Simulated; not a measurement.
**Telling polymorphs of MgAl2S4 apart by ³³S**

The numbers come from a DFT calculation (PBE, plane waves and PAW, scalar-relativistic, 420 eV cutoff). Q(³³S) = -69.40 mb, I = 3/2. The cells come from the Materials Project (computed, not necessarily observed phases), with the atoms as given. Forces reach 0.2 eV/Å in them. Spin–orbit coupling is left out.

(1) Rank the structures by their largest ³³S |C_Q|, smallest first.
A. Pnma, 28 atoms in the cell run; S sites: (1) 3 Al at 2.23–2.45 Å, 1 Mg at 2.59 Å. (2) 3 Al at 2.26–2.44 Å, 1 Mg at 2.59 Å. (3) 2 Al at 2.23–2.44 Å, 2 Mg at 2.59–2.64 Å.
B. Fd-3m, 14 atoms in the cell run; S site: 1 Mg at 2.41 Å, 3 Al at 2.43 Å

Results:

(1) B (2.64 MHz), A (9.12 MHz).

Run times: of two timed runs behind this, the shorter took 9 s of wall time and the longer 74 s, on one thread of Intel Xeon 6975P-C (Granite Rapids) or Intel Xeon Platinum 8488C (Sapphire Rapids). Shared hosts; development build.
